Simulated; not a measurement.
## How far is PAW off for LaPd$_{3}$?

```
La Pd
1.0
     4.22800   -0.02114   -0.02114
    -0.02114    4.22800   -0.02114
    -0.02114   -0.02114    4.22800
La Pd
1 3
Cartesian
  0.0000 0.0000 0.0000
  -0.0211 2.1034 2.1034
  2.1034 -0.0211 2.1034
  2.1034 2.1034 -0.0211
```

Atom numbers follow the list: La1, Pd2, Pd3, Pd4.

Conventional cell: a = 6.009 Å, b = 6.009 Å, c = 7.250 Å, α = 90.00°, β = 90.00°, γ = 120.00°. Around La (atom 1) lie 12 Pd at 2.97 to 3.00 Å. Around Pd (atom 2) lie 4 La at 2.97 to 3.00 Å and 8 Pd at 2.97 to 3.00 Å.

The geometry is COD entry 1523422, unchecked; take it as a test cell. The listed cell was then made from it by scaling, straining or moving an atom.

Spin polarisation is left out, and whether a magnetic state lies lower isn't shown here.

Spin–orbit coupling is left out, though it moves levels of the heavy atoms by tenths of an eV or more.

Levels of theory: DFT, PBEsol, PAW with the program's default frozen-core files, scalar-relativistic; DFT, PBEsol, all-electron PAW with datasets made for the crystal, scalar-relativistic; DFT, PBEsol, all-electron LAPW, scalar-relativistic.

For PAW: a Γ-centred 9×9×9 k mesh, Fermi–Dirac smearing of 0.03 eV, cutoff 420 eV, no spin polarisation; the PAW files were made with PBE, and the program remakes their frozen cores for this functional. The crystal-made all-electron datasets (AE datasets) take a cutoff of 260 eV at this cell. LAPW targets a basis error of 1 meV/atom. The runs share mesh, smearing and spin set-up. Plane-wave (PAW) pressures include the program's estimate of the Pulay term.

Stress and pressure are positive in compression.

The change that made this cell: equal xy, yz and zx engineering shear strains of -1 %.

Spin–orbit coupling is left out, which moves gradients at and beside heavy atoms by some per cent and at worst by a factor of two.

In a metal, gradients converge slowly with the k mesh: the values move by tens of per cent from one mesh to another, at times in sign, so only the comparison on one mesh counts.

```
                                               quantity    PAW  AE datasets   LAPW
                                         pressure (GPa)  -6.22        -6.24  -6.24
                                        stress yz (GPa)   0.45         0.44   0.44
                                        stress xz (GPa)   0.45         0.44   0.44
                                        stress xy (GPa)   0.45         0.44   0.44
largest principal field gradient Vzz at Pd2 (10²¹ V/m²)      ?            ?      –
```

(1) Give the missing entry: row "largest principal field gradient Vzz at Pd2 (10²¹ V/m²)", column "PAW".

(2) Fill in "AE datasets" for the row "largest principal field gradient Vzz at Pd2 (10²¹ V/m²)".

## Answers

(1) -10.62.

(2) -10.44.

Timing: 3 timed runs behind this (inputs of 4 atoms) took 9.4 to 59 s of wall time each, on one thread of Intel Xeon 6975P-C (Granite Rapids). Launch command: `dft run input.yaml --threads 1 --pin off --max-ram 4096MiB --backend cpu --events-out ev --progress --plain --runs-dir out`. The hosts were shared with other jobs. The program was a development build.
